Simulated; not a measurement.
**TaS2: frozen-core PAW against all-electron methods**

```
Ta S
1.0
     1.66881    0.96349    6.32841
    -1.66881    0.96349    6.32841
     0.00000   -1.92698    6.32841
Ta S
1 2
Direct
  0.16675 0.16675 0.16675
  0.58181 0.58181 0.58181
  0.41845 0.41845 0.41845
```

Atom numbers follow the list: Ta1, S2, S3.

Structure from Materials Project entry mp-10014 (possibly hypothetical), not relaxed further.

Spin polarisation is left out, and whether a magnetic state lies lower isn't shown here.

No spin–orbit coupling, which matters for the heavy atoms here.

Methods: DFT, LDA, PAW with the program's default frozen-core files, scalar-relativistic; DFT, LDA, all-electron LAPW, scalar-relativistic.

For PAW: a Γ-centred 13×13×13 k mesh, Fermi–Dirac smearing of 0.03 eV, cutoff 420 eV, no spin polarisation; the PAW files were made with PBE, and the program remakes their frozen cores for this functional. LAPW targets a basis error of 1 meV/atom. The runs share mesh, smearing and spin set-up. Plane-wave (PAW) pressures include the program's estimate of the Pulay term.

Stress and pressure are positive in compression.

Levels count from the Fermi level.

PAW results:

| quantity | PAW |
| --- | --- |
| pressure (GPa) | -5.40 |
| stress xx (GPa) | -6.05 |
| stress zz (GPa) | -4.10 |
| force on S2, z (eV/Å) | -0.285 |
| force on S3, z (eV/Å) | 0.291 |
| highest filled level at T (eV) | -1.268 |
| lowest empty level at T (eV) | 1.586 |
| highest filled level at F (eV) | -0.190 |
| lowest empty level at F (eV) | 3.549 |
| highest filled level at H2 (eV) | -1.628 |
| lowest empty level at H2 (eV) | 0.668 |

Question: What does all-electron LAPW give for the same quantities?

Answer: 
```json
{"quantity": "pressure (GPa)", "LAPW": "-5.38"}
{"quantity": "stress xx (GPa)", "LAPW": "-6.02"}
{"quantity": "stress zz (GPa)", "LAPW": "-4.10"}
{"quantity": "force on S2, z (eV/Å)", "LAPW": "-0.285"}
{"quantity": "force on S3, z (eV/Å)", "LAPW": "0.290"}
{"quantity": "highest filled level at T (eV)", "LAPW": "-1.267"}
{"quantity": "lowest empty level at T (eV)", "LAPW": "1.582"}
{"quantity": "highest filled level at F (eV)", "LAPW": "-0.190"}
{"quantity": "lowest empty level at F (eV)", "LAPW": "3.550"}
{"quantity": "highest filled level at H2 (eV)", "LAPW": "-1.631"}
{"quantity": "lowest empty level at H2 (eV)", "LAPW": "0.669"}
```

Of two timed runs behind this (inputs of 3 atoms), the shorter took 62 s of wall time and the longer 4.6 min, on one thread of Arm Neoverse V2. Launch command: `dft run input.yaml --threads 1 --pin off --max-ram 6144MiB --backend cpu --events-out ev --progress --plain --runs-dir out`. The hosts were shared, and the program was a development build.
